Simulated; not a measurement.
Nb2O5 (C2/m), symmetry broken, then relaxed

All numbers below come from an electronic-structure code, DFT PBEsol, scalar-relativistic, plane waves, PAW. The runs took a 420 eV cutoff, a Γ-centred 6×6×6 mesh and Gaussian smearing (0.05 eV). No spin polarisation. Energies are free energies at this smearing, counted from the undisturbed cell; pressure is positive in compression.

The undisturbed cell (relaxed at this level; it needn't be the usual structure):

```yaml
crystal:
  lattice:
    - [6.43409, -1.91020, 0.01018]
    - [6.43409, 1.91020, 0.01018]
    - [-0.05191, 0.00000, 3.95799]
  atoms:
    - { symbol: Nb, position: [0.85338, 0.85338, 0.93762] }
    - { symbol: Nb, position: [0.14662, 0.14662, 0.06238] }
    - { symbol: O, position: [0.85114, 0.85114, 0.48675] }
    - { symbol: O, position: [0.14886, 0.14886, 0.51325] }
    - { symbol: O, position: [0.00000, 0.00000, 0.00000] }
    - { symbol: O, position: [0.68485, 0.68485, 0.00376] }
    - { symbol: O, position: [0.31515, 0.31515, 0.99624] }
```

The atoms are displaced (Å, in the unstrained cell):

```
atom ux uy uz
 Nb1  -0.162  -0.280  -0.351
 Nb2  -0.023   0.508  -0.009
  O3  -0.046   0.135   0.435
  O4  -0.271  -0.070   0.104
  O5   0.512   0.373   0.076
  O6  -0.046  -0.460  -0.236
  O7   0.036  -0.206  -0.019
```

Cell and atoms are then relaxed.

**Question.** Does the relaxation return to the undisturbed structure?

**Answer.** Yes (up to a choice of domain or origin): same space group and volume, and an energy 0.0 meV/atom from it. The disturbance itself cost 9744.9 meV/atom. The final space group reads C2/m (tolerance 0.05 Å) and the volume changes by 0.00 %.

Final structure:

```
Nb O
1.0
     6.43397   -1.91032    0.01073
     6.43397    1.91033    0.01072
    -0.05157    0.00000    3.95798
Nb O
2 5
Direct
  0.85338 0.85339 0.93763
  0.14662 0.14661 0.06237
  0.85110 0.85109 0.48675
  0.14893 0.14889 0.51325
  0.99997 0.00003 0.00000
  0.68483 0.68482 0.00380
  0.31517 0.31518 0.99620
```

The relaxation, step by step (energy from the first step; small jumps at an unchanged geometry come where the plane waves are selected anew for the new cell):

```tsv
step	ΔE (meV/atom)	largest force component (eV/Å)	pressure (GPa)
1	0.0	159.970	231.62
2	-7822.0	27.436	58.58
3	-8760.8	17.274	28.30
4	-9452.3	6.114	-0.42
5	-9636.6	2.772	-4.04
6	-9724.0	0.707	0.21
7	-9741.1	0.561	2.15
8	-9742.7	0.303	-1.36
9	-9744.7	0.037	-0.03
10	-9744.8	0.004	-0.01
11	-9744.9	0.004	-0.29
12	-9745.0	0.021	0.04
13	-9745.0	0.005	0.00
14	-9744.9	0.005	-0.02
```

Frames along the relaxation (Å, eV/Å):

```xyz
7
Lattice="6.434 -1.910 0.010 6.434 1.910 0.010 -0.052 0.000 3.958" Properties=species:S:1:pos:R:3:forces:R:3 pbc="T T T" step=1
Nb   10.771   -0.280    3.378  -14.088  -58.384  158.817
Nb    1.861    0.508    0.241   -8.397 -110.153   59.081
O    10.881    0.135    2.379   17.845   62.641 -159.970
O     1.618   -0.070    2.138    1.821   -0.761    0.605
O     0.512    0.373    0.076  -47.983   -1.630   -6.841
O     8.767   -0.460   -0.207   50.800  111.222  -52.208
O     4.040   -0.206    3.930    0.003   -2.935    0.515
7
Lattice="6.490 -1.890 0.002 6.512 1.967 -0.024 -0.066 -0.027 4.005" Properties=species:S:1:pos:R:3:forces:R:3 pbc="T T T" step=2
Nb   10.866   -0.282    3.549    0.526   -3.027   19.106
Nb    1.879    0.405    0.289    7.119  -27.437   13.682
O    11.015    0.252    2.186    2.310    4.593  -19.926
O     1.633   -0.082    2.167    1.956   -0.245   -0.277
O     0.403    0.352    0.071  -23.459   -0.053   -3.301
O     8.946   -0.270   -0.288   11.281   26.574   -9.840
O     4.066   -0.227    3.974    0.265   -0.406    0.556
7
Lattice="6.446 -1.922 0.045 6.463 1.980 -0.097 -0.075 -0.147 4.106" Properties=species:S:1:pos:R:3:forces:R:3 pbc="T T T" step=3
Nb   10.795   -0.342    3.694    1.428    0.302    9.937
Nb    1.824    0.321    0.235    5.479  -17.274    6.322
O    10.938    0.027    2.177    0.994    0.711  -10.228
O     1.700   -0.154    2.131    1.336    0.131   -0.747
O     0.274    0.380    0.035  -15.436    0.430   -1.888
O     8.900   -0.242   -0.201    5.893   15.975   -3.534
O     4.075   -0.259    4.093    0.308   -0.274    0.140
7
Lattice="6.436 -1.991 0.045 6.423 1.945 -0.068 -0.065 -0.117 4.146" Properties=species:S:1:pos:R:3:forces:R:3 pbc="T T T" step=4
Nb   10.799   -0.299    3.847    1.722    0.791    0.808
Nb    1.775    0.173    0.162    3.067   -6.041    1.952
O    10.902   -0.200    2.119    0.169   -0.146   -0.624
O     1.771   -0.202    2.069    0.479    0.396   -0.940
O     0.115    0.428    0.025   -6.114    0.032   -0.625
O     8.904   -0.221   -0.021    0.653    5.305   -0.288
O     4.113   -0.168    4.168    0.023   -0.337   -0.284
7
Lattice="6.442 -2.042 0.013 6.394 1.882 0.010 -0.051 -0.003 4.025" Properties=species:S:1:pos:R:3:forces:R:3 pbc="T T T" step=5
Nb   10.807   -0.219    3.795    1.265    0.378   -0.311
Nb    1.773    0.084    0.166    2.143   -2.398    1.056
O    10.917   -0.195    2.007    0.052    0.069    0.479
O     1.828   -0.207    2.052    0.108    0.314   -0.649
O     0.046    0.331    0.019   -2.772   -0.139   -0.262
O     8.875   -0.225    0.072   -0.554    2.045   -0.151
O     4.107   -0.056    4.030   -0.241   -0.269   -0.162
7
Lattice="6.456 -1.987 0.007 6.428 1.893 0.024 -0.049 0.018 3.881" Properties=species:S:1:pos:R:3:forces:R:3 pbc="T T T" step=6
Nb   10.870   -0.095    3.731    0.667    0.244   -0.102
Nb    1.824    0.041    0.130    0.662   -0.502    0.342
O    10.967   -0.068    1.930    0.049    0.062    0.071
O     1.921   -0.139    1.988   -0.021    0.097   -0.184
O     0.009    0.129    0.017   -0.707   -0.060   -0.055
O     8.859   -0.098    0.069   -0.464    0.391   -0.124
O     4.058    0.003    3.870   -0.185   -0.232    0.052
7
Lattice="6.419 -1.909 0.021 6.412 1.885 0.019 -0.046 -0.002 3.986" Properties=species:S:1:pos:R:3:forces:R:3 pbc="T T T" step=7
Nb   10.923   -0.018    3.728   -0.523    0.009    0.561
Nb    1.861   -0.008    0.296    0.519    0.001   -0.521
O    10.918   -0.016    1.969   -0.006   -0.001   -0.490
O     1.865   -0.017    2.056    0.012    0.012    0.465
O    -0.001    0.009    0.002    0.028   -0.009   -0.007
O     8.781   -0.020    0.040    0.071    0.000    0.030
O     4.008   -0.006    3.987   -0.101   -0.012   -0.038
7
Lattice="6.440 -1.912 0.016 6.440 1.911 0.016 -0.048 0.000 3.960" Properties=species:S:1:pos:R:3:forces:R:3 pbc="T T T" step=9
Nb   10.948    0.000    3.738   -0.006   -0.001    0.037
Nb    1.884    0.000    0.254   -0.001   -0.004   -0.032
O    10.945   -0.001    1.955   -0.019    0.001   -0.025
O     1.885   -0.001    2.037    0.021    0.000    0.021
O     0.000    0.000    0.000    0.001    0.000   -0.001
O     8.821   -0.001    0.039    0.014    0.004   -0.002
O     4.010    0.000    3.953   -0.010    0.000    0.002
7
Lattice="6.437 -1.911 0.011 6.437 1.911 0.011 -0.051 0.000 3.961" Properties=species:S:1:pos:R:3:forces:R:3 pbc="T T T" step=10
Nb   10.939    0.000    3.733   -0.002    0.000   -0.001
Nb    1.884    0.000    0.251    0.001   -0.001    0.001
O    10.934    0.000    1.948   -0.003    0.000    0.004
O     1.889    0.000    2.036    0.004    0.001   -0.004
O     0.000    0.000    0.000    0.000    0.000    0.000
O     8.817    0.000    0.031   -0.004    0.001   -0.001
O     4.006    0.000    3.953    0.004    0.000    0.000
7
Lattice="6.437 -1.911 0.011 6.437 1.911 0.011 -0.051 0.000 3.961" Properties=species:S:1:pos:R:3:forces:R:3 pbc="T T T" step=11
Nb   10.939    0.000    3.733   -0.002    0.000   -0.001
Nb    1.884    0.000    0.251    0.001   -0.001    0.001
O    10.934    0.000    1.948   -0.003    0.000    0.004
O     1.889    0.000    2.036    0.004    0.001   -0.004
O     0.000    0.000    0.000    0.000    0.000    0.000
O     8.817    0.000    0.031   -0.004    0.001   -0.001
O     4.006    0.000    3.953    0.004    0.000    0.000
7
Lattice="6.432 -1.910 0.010 6.432 1.910 0.010 -0.052 0.000 3.959" Properties=species:S:1:pos:R:3:forces:R:3 pbc="T T T" step=12
Nb   10.929    0.000    3.729    0.021    0.000    0.001
Nb    1.884    0.000    0.250   -0.020   -0.001   -0.001
O    10.925    0.000    1.944   -0.005    0.000   -0.006
O     1.888    0.000    2.034    0.005    0.000    0.006
O     0.000    0.000    0.000    0.000    0.000    0.000
O     8.810    0.000    0.029    0.005    0.000   -0.003
O     4.003    0.000    3.950   -0.005    0.000    0.003
7
Lattice="6.434 -1.910 0.011 6.434 1.910 0.011 -0.052 0.000 3.958" Properties=species:S:1:pos:R:3:forces:R:3 pbc="T T T" step=13
Nb   10.933    0.000    3.729   -0.005    0.000   -0.002
Nb    1.883    0.000    0.250    0.005    0.000    0.002
O    10.927    0.000    1.945    0.001    0.000    0.002
O     1.890    0.000    2.035   -0.001    0.000   -0.002
O     0.000    0.000    0.000    0.000    0.000    0.000
O     8.812    0.000    0.030    0.001    0.000    0.000
O     4.004    0.000    3.950   -0.001    0.000    0.000
7
Lattice="6.434 -1.910 0.011 6.434 1.910 0.011 -0.052 0.000 3.958" Properties=species:S:1:pos:R:3:forces:R:3 pbc="T T T" step=14
Nb   10.933    0.000    3.729   -0.005    0.000   -0.002
Nb    1.883    0.000    0.250    0.005    0.000    0.002
O    10.927    0.000    1.945    0.001    0.000    0.003
O     1.890    0.000    2.035   -0.001    0.000   -0.002
O     0.000    0.000    0.000    0.000    0.000    0.000
O     8.812    0.000    0.030    0.001    0.000    0.000
O     4.004    0.000    3.950   -0.001    0.000    0.000
```

Cost: 3 runs of about 3.6 core-minutes in all, on AMD EPYC 9R45 (Zen 5) (shared hosts).